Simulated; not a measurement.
AlRh: the effect of functional

AlRh:

```xyz
2
Lattice="3.0165 0.0000 0.0000 0.0000 3.0165 0.0000 0.0000 0.0000 3.0165" Properties=species:S:1:pos:R:3 pbc="T T T"
Rh    1.5083    1.5083    1.5083
Al    0.0000    0.0000    0.0000
```

The cell comes from a database or a generator and needn't be the stable form of this composition.

The cell isn't the ideal one: volume scaled by 1.04.

Alike in all runs:

| Property | Result |
| --- | --- |
| Program | unnamed code |
| Task | single point |
| Potentials or basis | all-electron LAPW, scalar-relativistic |
| Cutoff | 238 eV (chosen from the basis error) |
| Basis error allowed | 0.001 eV/atom |
| k mesh | 9 × 9 × 9 |
| Occupations | fermi-dirac, width 0.05 eV |
| Spin | no spin polarisation |

Problem. One run gave: pressure -8.6 GPa. Which functional did it use?
A. r2SCAN
B. PBEsol
C. LDA

Solution. B.

| functional | pressure (GPa) |
| --- | --- |
| LDA | -13.2 |
| PBEsol | -8.6 |
| r2SCAN | -7.5 |

Wall time of the runs with 2 atoms in the input: LDA single point, 6 s; PBEsol single point, 9.1 s; r2SCAN single point, 12 s. They ran on one thread of Intel Xeon at 2.7 GHz. The times give a sense of scale, and aren't a controlled comparison. The hosts were shared, and the program was a development build.
